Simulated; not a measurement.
The system is AlAs.

```
CELL_PARAMETERS angstrom
0.00000 2.83040 2.83040
2.83040 0.00000 2.83040
2.83040 2.83040 0.00000
ATOMIC_POSITIONS crystal
As 0.75000 0.75000 0.75000
Al 0.00000 0.00000 0.00000
```

Base run:

```yaml
Program: an electronic-structure code
Functional: PBE
Potentials_or_basis: all-electron LAPW, scalar-relativistic
Cutoff: 257 eV (chosen from the basis error)
Basis_error_allowed: 0.001 eV/atom
k_mesh: 8 × 8 × 8
Occupations: fermi-dirac, width 0.05 eV
Spin: no spin polarisation
```

Its results: band gap on the k mesh 1.44 eV, indirect (least direct gap 2.05 eV); pressure 2.6 GPa.

Task: After a change of settings the same cell gave: band gap on the k mesh 1.80 eV, indirect (least direct gap 2.71 eV); pressure 0.7 GPa. Which change was it?
A. functional from PBE to r2SCAN
B. functional from PBE to RPBE; occupations from fermi-dirac, width 0.05 eV to gaussian, width 0.05 eV
C. functional from PBE to PBEsol
D. occupations from fermi-dirac, width 0.05 eV to gaussian, width 0.022 eV

Result: A.

r2SCAN gives the wider gap, since meta-GGAs in the generalised Kohn-Sham scheme recover part of the derivative discontinuity.

The runs don't all hold the same shells in valence.

Run times: 10 timed runs behind this (inputs of 2 atoms) took 18 s to 2.9 min of wall time each (median 27 s), on one thread of Intel Xeon at 2.5 GHz (Skylake/Cascade Lake). Among them: RPBE single point, 18 s; r2SCAN band structure, 40 s. The times give a sense of scale, and aren't a controlled comparison. The hosts were shared, and the program was a development build.
